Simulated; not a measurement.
Crystal: ZrO2.

```
Zr O
1.0
     5.26000    0.00000    0.00000
     0.00000    5.06800    0.00000
     0.00000    0.00000    5.07700
Zr O
4 8
Direct
  0.53000 0.73300 0.25000
  0.47000 0.26700 0.75000
  0.03000 0.26700 0.25000
  0.97000 0.73300 0.75000
  0.72900 0.46300 0.50000
  0.27100 0.53700 0.00000
  0.22900 0.53700 0.50000
  0.77100 0.46300 0.00000
  0.86100 0.93200 0.39400
  0.13900 0.06800 0.89400
  0.36100 0.06800 0.39400
  0.63900 0.93200 0.89400
```

Measurements of this composition are mostly on another form, of space group No. 14.

| Item | Value |
| --- | --- |
| Program | unnamed code |
| Task | relaxation of cell and atoms |
| Functional | revPBE |
| Potentials or basis | built-in PAW |
| Cutoff | 420 eV (not typed: the program's choice for these potentials) |
| k mesh | 5 × 5 × 5 |
| Occupations | fermi-dirac, width 0.05 eV |
| Spin | no spin polarisation |

At the start: volume 11.28 Å³/atom.

Question: Where does the relaxation end?

Answer: It ends after 10 steps and the volume is 11.81 Å³/atom (+4.7 %); space group Pca2_1 (No. 29, to 0.05 Å).

The path:
```csv
step,energy change (eV),largest force (eV/Å),volume (Å³)
1,0.0000,0.2454,135.34
2,-0.1356,0.1173,141.88
3,-0.1481,0.1102,140.98
4,-0.1482,0.1003,141.72
5,-0.1548,0.0367,141.13
6,-0.1553,0.0084,141.31
7,-0.1553,0.0021,141.32
8,-0.1849,0.0023,141.32
9,-0.1840,0.0055,141.67
10,-0.1855,0.0056,141.67
```

Final structure:
```cif
data_structure
_symmetry_space_group_name_H-M 'P 1'
_symmetry_Int_Tables_number 1
_cell_length_a 5.3662
_cell_length_b 5.1208
_cell_length_c 5.1554
_cell_angle_alpha 90.000
_cell_angle_beta 90.000
_cell_angle_gamma 90.000
_cell_volume 141.67
loop_
_atom_site_label
_atom_site_type_symbol
_atom_site_fract_x
_atom_site_fract_y
_atom_site_fract_z
_atom_site_occupancy
Zr1 Zr 0.53049 0.73519 0.24831 1
Zr2 Zr 0.46951 0.26481 0.74831 1
Zr3 Zr 0.03049 0.26481 0.24831 1
Zr4 Zr 0.96951 0.73519 0.74831 1
O1 O 0.72119 0.46818 0.49804 1
O2 O 0.27881 0.53182 0.99804 1
O3 O 0.22119 0.53182 0.49804 1
O4 O 0.77881 0.46818 0.99804 1
O5 O 0.86332 0.93809 0.39765 1
O6 O 0.13668 0.06191 0.89765 1
O7 O 0.36332 0.06191 0.39765 1
O8 O 0.63668 0.93809 0.89765 1
```

Caveat: the plane-wave basis is chosen anew once the cell has moved, so the energies of steps on either side of that aren't comparable; the pressure holds a Pulay correction of +0.6 GPa for the finite cutoff; the PAW data sets come from PBE, with cores solved anew for the run's functional, which leaves a small shift of forces and pressure.

Run time: a run of the revPBE cell relaxation behind this (12 atoms in its input) took 62 s (wall time) on 4 threads of Arm Neoverse V2, with a peak memory of 0.56 GiB. Command: `dft run input.yaml --threads 4 --pin off --max-ram 11264MiB --backend cpu --events-out ev --progress --plain --runs-dir out`. The host was shared with other jobs. The program was a development build.
